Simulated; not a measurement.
CuF2 under changes of volume

One of the cells (27.714 Å³/atom); the others are scaled copies at fixed shape and fractional positions:

```
Cu F
1.0
    -1.86640    1.86640    5.96693
     1.86640   -1.86640    5.96693
     1.86640    1.86640   -5.96693
Cu F
1 2
Cartesian
  0.0000 0.0000 0.0000
  1.8664 0.0000 0.0000
  0.0000 1.8664 0.0000
```

The cell comes from a database or a generator and needn't be the stable form of this composition.

| Quantity | Value |
| --- | --- |
| Program | unnamed code |
| Functional | PBEsol |
| Potentials or basis | built-in PAW |
| Cutoff | 420 eV (not typed: the program's choice for these potentials) |
| k mesh | 10 × 10 × 10 |
| Occupations | fermi-dirac, width 0.05 eV |
| Spin | no spin polarisation |

```csv
volume (Å³/atom),energy over the lowest point (meV/atom),pressure (GPa)
26.051,4.18,1.7
26.605,?,?
27.160,0.00,-0.4
27.714,2.86,-1.2
28.268,8.54,-2.0
28.823,16.73,-2.7
29.377,27.14,-3.3
```

Question: What does the run at 26.605 Å³/atom give?

Answer: Energy over the lowest point 0.30 meV/atom; pressure 0.6 GPa.

Worked out: A Birch-Murnaghan fit of order 3 (a polynomial in V^(-2/3)) to the other rows has its minimum at 26.93 Å³/atom with B0 = V·E''(V) = 47 GPa and B' = 4.7 at fixed shape and positions, which overstates the stiffness. It gives 0.31 meV/atom at 26.605 Å³/atom, against the run's 0.30, and -dE/dV = 0.6 GPa, against 0.6.

Energies are extrapolated to zero smearing.

Caveats: an odd number of electrons without spin polarisation forces a metal; a magnetic or distorted state may lie lower; the run has no spin polarisation; the PAW data sets come from PBE, with cores solved anew for the run's functional, which leaves a small shift of forces and pressure.

Time and hardware: 7 timed runs behind this (PBEsol single point; inputs of 3 atoms) took 4.7 to 8.1 s of wall time each (median 5.4 s), on one thread of Intel Xeon at 2.3 GHz. Launch command: `dft run input.yaml --threads 1 --pin off --max-ram 3584MiB --backend cpu --events-out ev --progress --plain --runs-dir out`. The hosts were shared with other jobs. The program was a development build.
